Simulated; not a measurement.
Crystal: Tl.

```
Tl
1.0
     3.50864    0.00000    0.00000
    -1.75432    3.03857    0.00000
     0.00000    0.00000   11.26560
Tl
4
Direct
  0.66667 0.33333 0.75000
  0.00000 0.00000 0.50000
  0.33333 0.66667 0.25000
  0.00000 0.00000 0.00000
```

Base run:

```yaml
Program: an electronic-structure code
Functional: LDA
Potentials_or_basis: all-electron LAPW, scalar-relativistic
Cutoff: 147 eV (chosen from the basis error)
Basis_error_allowed: 0.002 eV/atom
k_mesh: 9 × 9 × 3
Occupations: fermi-dirac, width 0.05 eV
Spin: no spin polarisation
```

Its results: pressure -3.3 GPa.

Q: The run is repeated on the same cell with these changes: functional from LDA to r2SCAN. What comes out?

A: Pressure -0.1 GPa.

Cost: of two timed runs behind this (inputs of 4 atoms), the shorter needed 26 s of wall time and the longer 29 s, on 2 threads of AMD EPYC 7R13 (Zen 3). The hosts were shared with other jobs. The program was a development build.
